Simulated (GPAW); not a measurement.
**TiMo: optical spectrum with PBE**

Crystal: TiMo.

```
Mo Ti
1.0
     1.62483   -2.40672    0.00000
     1.62483    2.40672    0.00000
     0.00000    0.00000    4.33409
Mo Ti
1 1
Direct
  0.00000 0.00000 0.00000
  0.50000 0.50000 0.50000
```

The cell comes from a database or a generator and needn't be the stable form of this composition.

- Program: GPAW 26.7.0
- Task: optical spectrum
- Functional: PBE
- Potentials or basis: GPAW PAW data sets (gpaw-data 1.2.1)
- Cutoff: 400 eV
- Basis: pw
- k mesh: 8 × 8 × 5
- Occupations: fermi-dirac, width 0.05 eV
- Spin: no spin polarisation
- Eta: 0.1 eV
- Response ecut: 50 eV
- Scissors: 0 eV
- Kernel: RPA
- Maxiter: 150
- Response k mesh: 16 × 16 × 10
- Domega0: 0.05 eV
- Omega2: 10 eV
- Response bands: 33
- Directions: ["x", "y", "z"]
- Intraband: yes

```
Band gap on the k mesh : none (metal or under the smearing width)
```

Dielectric function (mean over the directions given):
| energy (eV) | real part | imaginary part |
| --- | --- | --- |
| 0.41 | -141.31 | 144.04 |
| 1.04 | -22.49 | 39.58 |
| 1.66 | -6.56 | 26.66 |
| 2.30 | -2.67 | 17.88 |
| 2.91 | -0.10 | 17.66 |
| 3.56 | -1.03 | 17.58 |
| 4.16 | -7.32 | 16.57 |
| 4.79 | -10.13 | 9.41 |
| 5.53 | -6.14 | 4.87 |
| 6.15 | -4.00 | 3.52 |
| 6.79 | -3.98 | 4.17 |
| 7.38 | -3.41 | 2.44 |
| 8.07 | -2.41 | 1.61 |
| 8.71 | -1.48 | 1.06 |
| 9.27 | -0.67 | 1.28 |
| 10.06 | -0.01 | 1.87 |
| 10.67 | -0.04 | 2.12 |
| 11.31 | -0.28 | 2.16 |
| 11.96 | -0.36 | 1.90 |
| 12.53 | -0.44 | 1.76 |
| 13.24 | -0.37 | 1.63 |
| 13.85 | -0.29 | 1.50 |
| 14.61 | -0.46 | 1.40 |
| 15.26 | -0.39 | 1.34 |
| 15.94 | -0.60 | 1.21 |
| 16.64 | -0.43 | 0.75 |
| 17.36 | -0.33 | 0.62 |
| 18.12 | -0.11 | 0.56 |
| 18.90 | -0.05 | 0.52 |
| 19.87 | 0.02 | 0.44 |

Run time: 4.3 min on 1 thread of Arm Neoverse V1 (shared host), peak memory 0.56 GiB.

Caveat: the intraband term hangs on this k mesh; the long-wavelength limit can be off by several per cent where d states take part; independent-particle spectra lack excitons.
